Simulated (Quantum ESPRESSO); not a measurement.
# TiAu (P-6m2) in Quantum ESPRESSO: notebook, part 2 of 4

Quantum ESPRESSO 7.5. The steps go on from the part before.

## (3) Phonons, PBE

Input file pw.in:

```
&CONTROL
  calculation = 'scf'
  prefix = 'pwscf'
  outdir = './tmp'
  pseudo_dir = './pseudo'
  tprnfor = .true.
  tstress = .true.
  disk_io = 'low'
/
&SYSTEM
  ibrav = 0
  celldm(1) = 8
  nat = 2
  ntyp = 2
  ecutwfc = 45
  ecutrho = 360
  nbnd = 18
  occupations = 'smearing'
  smearing = 'mp'
  degauss = 0.00999582
/
&ELECTRONS
  conv_thr = 4d-10
  electron_maxstep = 120
  mixing_beta = 0.5
/
ATOMIC_SPECIES
Au   196.9666 au_pbe_v1.uspp.F.UPF
Ti    47.8670 ti_pbe_v1.4.uspp.F.UPF
CELL_PARAMETERS alat
  0.7054526975717   0.0000000000000   0.0000000000000
 -0.3527263487859   0.6109399572609   0.0000000000000
  0.0000000000000   0.0000000000000   1.0757308483270
ATOMIC_POSITIONS crystal
Au     0.3333333333    0.6666666667    0.5000000000
Ti     0.0000000000    0.0000000000    0.0000000000
K_POINTS automatic
10 10 6 0 0 0
```

Input file relax.in:

```
&CONTROL
  calculation = 'vc-relax'
  prefix = 'pwscf'
  outdir = './tmp'
  pseudo_dir = './pseudo'
  tprnfor = .true.
  tstress = .true.
  disk_io = 'low'
  nstep = 40
  forc_conv_thr = 0.0001
  etot_conv_thr = 1d-06
/
&SYSTEM
  ibrav = 0
  celldm(1) = 8
  nat = 2
  ntyp = 2
  ecutwfc = 45
  ecutrho = 360
  nbnd = 18
  occupations = 'smearing'
  smearing = 'mp'
  degauss = 0.00999582
/
&ELECTRONS
  conv_thr = 4d-10
  electron_maxstep = 120
  mixing_beta = 0.5
/
&IONS
  ion_dynamics = 'bfgs'
/
&CELL
  cell_dynamics = 'bfgs'
  press = 0
  press_conv_thr = 0.2
/
ATOMIC_SPECIES
Au   196.9666 au_pbe_v1.uspp.F.UPF
Ti    47.8670 ti_pbe_v1.4.uspp.F.UPF
CELL_PARAMETERS alat
  0.7054526975717   0.0000000000000   0.0000000000000
 -0.3527263487859   0.6109399572609   0.0000000000000
  0.0000000000000   0.0000000000000   1.0757308483270
ATOMIC_POSITIONS crystal
Au     0.3333333333    0.6666666667    0.5000000000
Ti     0.0000000000    0.0000000000    0.0000000000
K_POINTS automatic
10 10 6 0 0 0
```

Input file scf2.in:

```
&CONTROL
  calculation = 'scf'
  prefix = 'pwscf'
  outdir = './tmp'
  pseudo_dir = './pseudo'
  tprnfor = .true.
  tstress = .true.
  disk_io = 'low'
/
&SYSTEM
  ibrav = 0
  celldm(1) = 8
  nat = 2
  ntyp = 2
  ecutwfc = 45
  ecutrho = 360
  nbnd = 18
  occupations = 'smearing'
  smearing = 'mp'
  degauss = 0.00999582
/
&ELECTRONS
  conv_thr = 1d-13
  electron_maxstep = 120
  mixing_beta = 0.5
  startingpot = 'file'
  startingwfc = 'file'
/
ATOMIC_SPECIES
Au   196.9666 au_pbe_v1.uspp.F.UPF
Ti    47.8670 ti_pbe_v1.4.uspp.F.UPF
CELL_PARAMETERS alat
  0.7001842702151  -0.0000000000068   0.0000000000000
 -0.3500921351016   0.6063773653399   0.0000000000000
  0.0000000000000   0.0000000000000   1.0775473158878
ATOMIC_POSITIONS crystal
Au     0.3333333333    0.6666666667    0.5000000000
Ti     0.0000000000    0.0000000000    0.0000000000
K_POINTS automatic
10 10 6 0 0 0
```

Input file ph.in:

```
phonons of TiAu
&INPUTPH
  prefix = 'pwscf'
  outdir = './tmp'
  tr2_ph = 1d-18
  fildyn = 'dyn'
  niter_ph = 90
  alpha_mix(1) = 0.4
/
0.0000000000 0.0000000000 0.0000000000
```

Input file dynmat.in:

```
&INPUT
  fildyn = 'dyn'
  asr = 'crystal'
  filout = 'dynmat.disp'
  fileig = 'dynmat.eig'
/
```

Potentials or basis: GBRV 1.5 PBE.

On the command line:

```
> OMP_NUM_THREADS=1 pw.x -in pw.in > pw.out
> OMP_NUM_THREADS=1 pw.x -in relax.in > relax.out
> OMP_NUM_THREADS=1 pw.x -in scf2.in > scf2.out
> OMP_NUM_THREADS=1 ph.x -in ph.in > ph.out
> OMP_NUM_THREADS=1 dynmat.x -in dynmat.in > dynmat.out
```

pw.out:

```text
This program is part of the open-source Quantum ESPRESSO suite
     for quantum simulation of materials; please cite
[... 9 lines left out ...]
     --------------------
     sticks:   dense  smooth     PW     G-vecs:    dense   smooth      PW
     Sum         793     385    121                27315     9637    1701

     Using Slab Decomposition

     bravais-lattice index     =            0
     lattice parameter (alat)  =       8.0000  a.u.
     unit-cell volume          =     237.3778 (a.u.)^3
     number of atoms/cell      =            2
     number of atomic types    =            2
     number of electrons       =        23.00
     number of Kohn-Sham states=           18
     kinetic-energy cutoff     =      45.0000  Ry
     charge density cutoff     =     360.0000  Ry
     scf convergence threshold =      4.0E-10
     mixing beta               =       0.5000
     number of iterations used =            8  plain     mixing
     Exchange-correlation=  SLA  PW   PBX  PBC
[... 434 lines left out ...]
    18.9988  22.0078

          k = 0.1418 0.2455 0.0000 (  1190 PWs)   bands (ev):
[... 187 lines left out ...]
   -42.6529 -19.0161 -19.0035 -18.9291   8.7956   9.2377   9.3045   9.5695
     9.7743  13.6247  13.6580  14.2120  14.6229  16.4090  17.8194  19.6967
    19.7934  21.2673

     the Fermi energy is    14.3273 ev

!    total energy              =    -234.26119570 Ry
     estimated scf accuracy    <          9.7E-11 Ry
     smearing contrib. (-TS)   =      -0.00002648 Ry
     internal energy E=F+TS    =    -234.26116922 Ry

     The total energy is F=E-TS. E is the sum of the following terms:
     one-electron contribution =     -31.86564857 Ry
     hartree contribution      =      33.30768320 Ry
     xc contribution           =     -80.23052266 Ry
     ewald contribution        =    -155.47268120 Ry

     convergence has been achieved in  18 iterations

     negative rho (up, down):  5.891E-04 0.000E+00

     Forces acting on atoms (cartesian axes, Ry/au):

     atom    1 type  1   force =     0.00000000    0.00000000    0.00000000
     atom    2 type  2   force =     0.00000000    0.00000000    0.00000000

     Total force =     0.000000     Total SCF correction =     0.000000

     Computing stress (Cartesian axis) and pressure

     negative rho (up, down):  5.891E-04 0.000E+00
          total   stress  (Ry/bohr**3)                   (kbar)     P=      -14.38
  -0.00009106  -0.00000000  -0.00000000          -13.40       -0.00       -0.00
  -0.00000000  -0.00009106   0.00000000           -0.00      -13.40        0.00
   0.00000000   0.00000000  -0.00011117            0.00        0.00      -16.35

=------------------------------------------------------------------------------=
   JOB DONE.
=------------------------------------------------------------------------------=
```

scf2.out:

```text
This program is part of the open-source Quantum ESPRESSO suite
     for quantum simulation of materials; please cite
[... 9 lines left out ...]
     --------------------
     sticks:   dense  smooth     PW     G-vecs:    dense   smooth      PW
     Sum         769     379    121                26933     9511    1701
[... 541 lines left out ...]
   0.00000062  -0.00000000   0.00000000            0.09       -0.00        0.00
  -0.00000000   0.00000062   0.00000000           -0.00        0.09        0.00
  -0.00000000  -0.00000000  -0.00000044           -0.00       -0.00       -0.07

=------------------------------------------------------------------------------=
   JOB DONE.
=------------------------------------------------------------------------------=
```

Run time: 10 min. Hardware: 1 thread of Arm Neoverse V2, shared host; peak memory 0.23 GiB.

Results:

| Property | Result |
| --- | --- |
| Free energy | -3187.2878 eV |
| Relaxed volume | 17.36 Å³/atom |
| Relaxed cell | a = 2.964 Å, b = 2.964 Å, c = 4.562 Å, α = 90.00°, β = 90.00°, γ = 120.00° |
| Space group after relaxing (to 0.05 Å) | P-6m2 (No. 187) |
| Pressure after relaxing | 0.0 GPa |
| Band gap on the k mesh | none (metal or under the smearing width) |
| Highest phonon frequency at Γ | 208 cm⁻¹ |

The path:
```tsv
step	energy change (eV)	largest force (eV/Å)	pressure (GPa)	volume (Å³)
1	0.0000	0.0000	-1.44	35.18
2	-0.0016	0.0000	-0.51	34.92
3	-0.0018	0.0000	0.01	34.78
4	-0.0018	0.0000	0.00	34.78
5	-0.0018	0.0000	0.00	34.77
6	-0.0018	0.0000	0.00	34.77
7	-0.0019	0.0000	0.00	34.76
8	-0.0019	0.0000	0.00	34.74
9	-0.0020	0.0000	0.01	34.72
10	-0.0020	0.0000	0.00	34.71
```

Final structure:
```cif
data_structure
_symmetry_space_group_name_H-M 'P 1'
_symmetry_Int_Tables_number 1
_cell_length_a 2.9642
_cell_length_b 2.9642
_cell_length_c 4.5617
_cell_angle_alpha 90.000
_cell_angle_beta 90.000
_cell_angle_gamma 120.000
_cell_volume 34.71
loop_
_atom_site_label
_atom_site_type_symbol
_atom_site_fract_x
_atom_site_fract_y
_atom_site_fract_z
_atom_site_occupancy
Au1 Au 0.33333 0.66667 0.50000 1
Ti1 Ti 0.00000 0.00000 0.00000 1
```

Phonon frequencies in cm⁻¹ (negative: imaginary):
```
              q point          frequencies
(0.000, 0.000, 0.000)  -1 -1 3 127 127 208
```

Optical modes at Γ, degenerate ones joined:
| cm⁻¹ | components | symmetry | active in |
| --- | --- | --- | --- |
| 127 | 2 | E' | IR and Raman |
| 208 | 1 | A''2 | IR |

Caveat: the mesh is thin for the phonons of a metal.

## (4) Phonons, LDA

pw.in: that of step 3 with these lines changed.

```diff
@@ -18,4 +18,4 @@
   occupations = 'smearing'
-  smearing = 'mp'
-  degauss = 0.00999582
+  smearing = 'mv'
+  degauss = 0.01999163
 /
@@ -27,4 +27,4 @@
 ATOMIC_SPECIES
-Au   196.9666 au_pbe_v1.uspp.F.UPF
-Ti    47.8670 ti_pbe_v1.4.uspp.F.UPF
+Au   196.9666 au_lda_v1.uspp.F.UPF
+Ti    47.8670 ti_lda_v1.4.uspp.F.UPF
 CELL_PARAMETERS alat
```

relax.in: that of step 3 with these lines changed.

```diff
@@ -21,4 +21,4 @@
   occupations = 'smearing'
-  smearing = 'mp'
-  degauss = 0.00999582
+  smearing = 'mv'
+  degauss = 0.01999163
 /
@@ -38,4 +38,4 @@
 ATOMIC_SPECIES
-Au   196.9666 au_pbe_v1.uspp.F.UPF
-Ti    47.8670 ti_pbe_v1.4.uspp.F.UPF
+Au   196.9666 au_lda_v1.uspp.F.UPF
+Ti    47.8670 ti_lda_v1.4.uspp.F.UPF
 CELL_PARAMETERS alat
```

scf2.in: that of step 3 with these lines changed.

```diff
@@ -18,4 +18,4 @@
   occupations = 'smearing'
-  smearing = 'mp'
-  degauss = 0.00999582
+  smearing = 'mv'
+  degauss = 0.01999163
 /
@@ -29,8 +29,8 @@
 ATOMIC_SPECIES
-Au   196.9666 au_pbe_v1.uspp.F.UPF
-Ti    47.8670 ti_pbe_v1.4.uspp.F.UPF
+Au   196.9666 au_lda_v1.uspp.F.UPF
+Ti    47.8670 ti_lda_v1.4.uspp.F.UPF
 CELL_PARAMETERS alat
-  0.7001842702151  -0.0000000000068   0.0000000000000
- -0.3500921351016   0.6063773653399   0.0000000000000
-  0.0000000000000   0.0000000000000   1.0775473158878
+  0.6728027647737  -0.0000000000000   0.0000000000000
+ -0.3364013823868   0.5826642860304   0.0000000000000
+  0.0000000000000   0.0000000000000   1.0745949099776
 ATOMIC_POSITIONS crystal
```

ph.in is that of step 3.

dynmat.in is that of step 3.

Potentials or basis: GBRV 1.5 LDA.

On the command line:

```
> OMP_NUM_THREADS=1 pw.x -in pw.in > pw.out
> OMP_NUM_THREADS=1 pw.x -in relax.in > relax.out
> OMP_NUM_THREADS=1 pw.x -in scf2.in > scf2.out
> OMP_NUM_THREADS=1 ph.x -in ph.in > ph.out
> OMP_NUM_THREADS=1 dynmat.x -in dynmat.in > dynmat.out
```

pw.out:

```text
This program is part of the open-source Quantum ESPRESSO suite
     for quantum simulation of materials; please cite
[... 9 lines left out ...]
     --------------------
     sticks:   dense  smooth     PW     G-vecs:    dense   smooth      PW
     Sum         793     385    121                27315     9637    1701

     Using Slab Decomposition

     bravais-lattice index     =            0
     lattice parameter (alat)  =       8.0000  a.u.
     unit-cell volume          =     237.3778 (a.u.)^3
     number of atoms/cell      =            2
     number of atomic types    =            2
     number of electrons       =        23.00
     number of Kohn-Sham states=           18
     kinetic-energy cutoff     =      45.0000  Ry
     charge density cutoff     =     360.0000  Ry
     scf convergence threshold =      4.0E-10
     mixing beta               =       0.5000
     number of iterations used =            8  plain     mixing
     Exchange-correlation=  SLA  PZ   NOGX NOGC
                           (   1   1   0   0   0   0   0)

     celldm(1)=   8.000000  celldm(2)=   0.000000  celldm(3)=   0.000000
     celldm(4)=   0.000000  celldm(5)=   0.000000  celldm(6)=   0.000000

     crystal axes: (cart. coord. in units of alat)
               a(1) = (   0.705453   0.000000   0.000000 )
               a(2) = (  -0.352726   0.610940   0.000000 )
               a(3) = (   0.000000   0.000000   1.075731 )

     reciprocal axes: (cart. coord. in units 2 pi/alat)
               b(1) = (  1.417529  0.818411 -0.000000 )
               b(2) = (  0.000000  1.636822  0.000000 )
               b(3) = (  0.000000 -0.000000  0.929601 )

     PseudoPot. # 1 for Au read from file:
     au_lda_v1.uspp.F.UPF
     Pseudo is Ultrasoft + core correction, Zval = 11.0
     Generated by new atomic code, or converted to UPF format
     Using radial grid of  985 points,  7 beta functions with:
                l(1) =   0
                l(2) =   0
                l(3) =   1
                l(4) =   1
                l(5) =   2
                l(6) =   2
                l(7) =   3
     Q(r) pseudized with  6 coefficients,  rinner =    1.900   1.900   1.900
                                                       1.900   1.900   1.900
                                                       1.900

     PseudoPot. # 2 for Ti read from file:
     ti_lda_v1.4.uspp.F.UPF
     Pseudo is Ultrasoft + core correction, Zval = 12.0
     Generated by new atomic code, or converted to UPF format
     Using radial grid of  851 points,  6 beta functions with:
                l(1) =   0
                l(2) =   0
                l(3) =   1
                l(4) =   1
                l(5) =   2
                l(6) =   2
     Q(r) pseudized with  6 coefficients,  rinner =    1.000   1.000   1.000
                                                       1.000   1.000

     atomic species   valence    mass     pseudopotential
     Au               11.00   196.96660     Au( 1.00)
     Ti               12.00    47.86700     Ti( 1.00)

     12 Sym. Ops. (no inversion) found

   Cartesian axes

     site n.     atom                  positions (alat units)
         1        Au     tau(   1) = (  -0.0000000   0.4072933   0.5378654  )
         2        Ti     tau(   2) = (   0.0000000   0.0000000   0.0000000  )

     number of k points=    56  Marzari-Vanderbilt smearing, width (Ry)=  0.0200
                       cart. coord. in units 2pi/alat
        k(    1) = (   0.0000000   0.0000000   0.0000000), wk =   0.0033333
        k(    2) = (   0.0000000   0.0000000   0.1549334), wk =   0.0066667
        k(    3) = (   0.0000000   0.0000000   0.3098669), wk =   0.0066667
        k(    4) = (   0.0000000   0.0000000  -0.4648003), wk =   0.0033333
        k(    5) = (   0.0000000   0.1636822   0.0000000), wk =   0.0200000
        k(    6) = (   0.0000000   0.1636822   0.1549334), wk =   0.0400000
[... 48 lines left out ...]
        k(   55) = (   0.4252588   0.7365699   0.3098669), wk =   0.0400000
        k(   56) = (   0.4252588   0.7365699  -0.4648003), wk =   0.0200000

     Dense  grid:    27315 G-vectors     FFT dimensions: (  36,  36,  54)

     Smooth grid:     9637 G-vectors     FFT dimensions: (  25,  25,  40)

     Check: negative core charge=   -0.000007

     Initial potential from superposition of free atoms

     starting charge      21.9999, renormalised to      23.0000

     negative rho (up, down):  6.372E-04 0.000E+00
     Starting wfcs are   19 randomized atomic wfcs

     Self-consistent Calculation

     iteration #  1     ecut=    45.00 Ry     beta= 0.50
     Davidson diagonalization with overlap
     ethr =  1.00E-02,  avg # of iterations =  4.7

     negative rho (up, down):  2.717E-05 0.000E+00
[... 166 lines left out ...]
     iteration # 20     ecut=    45.00 Ry     beta= 0.50
     Davidson diagonalization with overlap
     ethr =  4.35E-11,  avg # of iterations =  2.2

     negative rho (up, down):  4.359E-04 0.000E+00

     End of self-consistent calculation

          k = 0.0000 0.0000 0.0000 (  1183 PWs)   bands (ev):

   -42.4860 -19.1355 -18.7727 -18.7727   5.3540   7.9057   9.2854   9.2854
    10.2254  10.2254  13.0108  14.1024  14.7392  14.7392  16.1302  16.1302
    20.3650  27.9827
[... 129 lines left out ...]
   -42.4245 -19.1774 -19.0779 -18.8679   7.4798   8.0164   9.1241   9.8419
    11.4036  12.0639  13.0589  14.1994  14.7646  15.4946  16.9186  17.0506
    19.1222  21.7668

          k = 0.0000-0.8184-0.4648 (  1208 PWs)   bands (ev):

   -42.4245 -19.1767 -19.0779 -18.8682   7.5159   7.9360   9.1363   9.9043
    11.4008  12.4624  12.7635  14.4680  14.7933  15.2939  16.5558  17.0520
    18.5998  21.6351

          k = 0.1418 0.2455 0.0000 (  1190 PWs)   bands (ev):
[... 187 lines left out ...]
   -42.4180 -19.0888 -19.0707 -19.0120   8.4616   8.9067   8.9776   9.2220
     9.4432  13.2521  13.3119  13.8381  14.2637  16.0316  17.4507  19.3439
    19.3870  20.9163

     the Fermi energy is    13.9608 ev

!    total energy              =    -234.17791294 Ry
     estimated scf accuracy    <          3.1E-10 Ry
     smearing contrib. (-TS)   =      -0.00118485 Ry
     internal energy E=F+TS    =    -234.17672809 Ry

     The total energy is F=E-TS. E is the sum of the following terms:
     one-electron contribution =     -32.03371781 Ry
     hartree contribution      =      33.19679855 Ry
     xc contribution           =     -79.86712763 Ry
     ewald contribution        =    -155.47268120 Ry

     convergence has been achieved in  20 iterations

     negative rho (up, down):  4.359E-04 0.000E+00

     Forces acting on atoms (cartesian axes, Ry/au):

     atom    1 type  1   force =     0.00000000    0.00000000    0.00000000
     atom    2 type  2   force =     0.00000000    0.00000000    0.00000000

     Total force =     0.000000     Total SCF correction =     0.000000

     Computing stress (Cartesian axis) and pressure

     negative rho (up, down):  4.359E-04 0.000E+00
          total   stress  (Ry/bohr**3)                   (kbar)     P=     -115.11
  -0.00074994  -0.00000000   0.00000000         -110.32       -0.00        0.00
  -0.00000000  -0.00074994   0.00000000           -0.00     -110.32        0.00
   0.00000000   0.00000000  -0.00084757            0.00        0.00     -124.68

=------------------------------------------------------------------------------=
   JOB DONE.
=------------------------------------------------------------------------------=
```

scf2.out:

```text
This program is part of the open-source Quantum ESPRESSO suite
     for quantum simulation of materials; please cite
[... 9 lines left out ...]
     --------------------
     sticks:   dense  smooth     PW     G-vecs:    dense   smooth      PW
     Sum         721     361    121                24843     8857    1557
[... 541 lines left out ...]
  -0.00000104   0.00000000   0.00000000           -0.15        0.00        0.00
   0.00000000  -0.00000104   0.00000000            0.00       -0.15        0.00
   0.00000000  -0.00000000   0.00000030            0.00       -0.00        0.04

=------------------------------------------------------------------------------=
   JOB DONE.
=------------------------------------------------------------------------------=
```

Run time: 10 min. Hardware: 1 thread of Arm Neoverse V2, shared host; peak memory 0.23 GiB.

Results:

```
Free energy                            : -3186.2750 eV
Relaxed volume                         : 15.98 Å³/atom
Relaxed cell                           : a = 2.848 Å, b = 2.848 Å, c = 4.549 Å, α = 90.00°, β = 90.00°, γ = 120.00°
Space group after relaxing (to 0.05 Å) : P-6m2 (No. 187)
Pressure after relaxing                : 0.0 GPa
Band gap on the k mesh                 : none (metal or under the smearing width)
Highest phonon frequency at Γ          : 229 cm⁻¹
```

The path:
```csv
step,energy change (eV),largest force (eV/Å),pressure (GPa),volume (Å³)
1,0.0000,0.0000,-11.51,35.18
2,-0.1013,0.0000,-4.11,33.15
3,-0.1135,0.0000,0.73,32.11
4,-0.1153,0.0000,0.15,32.19
5,-0.1177,0.0000,-0.21,32.21
6,-0.1209,0.0000,-0.40,32.16
7,-0.1232,0.0000,-0.25,32.01
8,-0.1232,0.0000,-0.11,31.98
9,-0.1232,0.0000,0.00,31.96
```

Final structure:
```cif
data_structure
_symmetry_space_group_name_H-M 'P 1'
_symmetry_Int_Tables_number 1
_cell_length_a 2.8483
_cell_length_b 2.8483
_cell_length_c 4.5492
_cell_angle_alpha 90.000
_cell_angle_beta 90.000
_cell_angle_gamma 120.000
_cell_volume 31.96
loop_
_atom_site_label
_atom_site_type_symbol
_atom_site_fract_x
_atom_site_fract_y
_atom_site_fract_z
_atom_site_occupancy
Au1 Au 0.33333 0.66667 0.50000 1
Ti1 Ti 0.00000 0.00000 0.00000 1
```

Phonon frequencies in cm⁻¹ (negative: imaginary):
```csv
q point,frequencies
"(0.000, 0.000, 0.000)",-6 -6 -6 131 131 229
```

Optical modes at Γ, degenerate ones joined:
| cm⁻¹ | components | symmetry | active in |
| --- | --- | --- | --- |
| 131 | 2 | E' | IR and Raman |
| 229 | 1 | A''2 | IR |

Caveat: the mesh is thin for the phonons of a metal.

(Continued in part 3 of 4.)
